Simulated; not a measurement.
**WO$_{2}$: how the plane-wave cutoff moves the results**

Level of theory: DFT PBE, scalar-relativistic, plane waves, PAW.

```
CELL_PARAMETERS angstrom
4.86000 0.00000 0.00000
0.00000 4.86000 0.00000
0.00000 0.00000 2.77000
ATOMIC_POSITIONS crystal
W 0.00000 0.00000 0.00000
W 0.50000 0.50000 0.50000
O 0.30000 0.30000 0.00000
O 0.20000 0.80000 0.50000
O 0.70000 0.70000 0.00000
O 0.80000 0.20000 0.50000
```

```json
{
  "Γ-centred k-mesh": "8×8×12",
  "occupation rule": "Gaussian smearing, 0.1 eV",
  "spin treatment": "unpolarised",
  "valence charge of the PAW sets": "W 14, O 6"
}
```

The atoms stay fixed while the plane-wave cutoff is varied. ΔE is the energy extrapolated to zero smearing, less that of the reference run (850 eV). The cell isn't necessarily relaxed at this level. Spin–orbit coupling is left out. Pressure is positive in compression and holds a correction for the finite cutoff (Pulay stress).

Times are rough; the reference took 50 s on 1 thread of AMD EPYC 7R43 64-Core Processor (Zen 3) (shared host), peak memory 0.73 GiB.

Problem. One run gave ΔE = 4.82 meV/atom and P = 20.66 GPa. Which plane-wave cutoff did it use, of 150, 200, 250, 300, 350, 380, 420, 460, 520, 600, 700?

Solution. 420 eV. All runs:

```tsv
cutoff (eV)	ΔE (meV/atom)	P (GPa)	largest change of a force component (eV/Å)	plane waves at Γ	wall time (s)
150	20259	67.78	0.173	281	5.7
200	5321	36.30	1.008	415	6.4
250	1341	18.82	0.079	599	10
300	316	19.55	0.020	759	7.8
350	62.5	20.62	0.007	993	12
380	21.3	20.62	0.000	1097	11
420	4.82	20.66	0.001	1293	18
460	1.52	20.68	0.001	1449	16
520	1.02	20.68	0.001	1759	17
600	0.57	20.67	0.000	2199	24
700	0.30	20.67	0.000	2727	28
850	0.00	20.67	0.000	3697	50
```